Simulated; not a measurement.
# CuNi: the cost of one run

Computed with an electronic-structure code (DFT, PBE, PAW with the program's default frozen-core files, scalar-relativistic, unless a step's input says otherwise).

**1. The system as given**

The structure is hexagonal, space group P-6m2 (No. 187). Conventional cell: a = 2.472 Å, b = 2.472 Å, c = 4.100 Å, α = 90.00°, β = 90.00°, γ = 120.00°. Cu (site symmetry -6m2) is surrounded by 6 Cu at 2.47 Å and 6 Ni at 2.50 Å. Ni (site symmetry -6m2) is surrounded by 6 Ni at 2.47 Å and 6 Cu at 2.50 Å.

Structure file:

```xyz
2
Lattice="2.4716 0.0000 0.0000 -1.2358 2.1404 0.0000 0.0000 0.0000 4.1000" Properties=species:S:1:pos:R:3 pbc="T T T"
Cu    0.0000    0.0000    2.0500
Ni    1.2358    0.7135    0.0000
```

Atoms are numbered in the order of the input: Cu1, Ni2.

**2. Free moments from the typed start, PAW**

The input, input.yaml:

```yaml
crystal:
  lattice:
    - [2.4715642062, 0.0, 0.0]
    - [-1.2357821031, 2.1404373897, 0.0]
    - [0.0, 0.0, 4.0999737]
  atoms:
    - { symbol: Cu, position: [0.0, 0.0, 0.5], spin: 0.7 }
    - { symbol: Ni, position: [0.6666666667, 0.3333333333, 0.0], spin: 1.5 }
magnetization:
  spin_polarized: true
kpoints:
  mp_grid: { grid: [15, 15, 8] }
scf:
  occupations: { method: fermi_dirac, width: 0.05 }
hamiltonian:
  xc: pbe
  pseudopotentials: { kind: paw }
output:
  forces: true
  stress: true
  eigenvalues: true
  populations: true
```

Command:

```
$ dft run input.yaml --threads 1 --pin off --max-ram 3072MiB --backend cpu --events-out ev --progress --plain --runs-dir out
```

What time and memory should one allow on 1 thread of Intel Xeon Platinum 8375C at 2.90GHz (Ice Lake), shared host?

About 70 s, with a peak of 0.86 GiB.
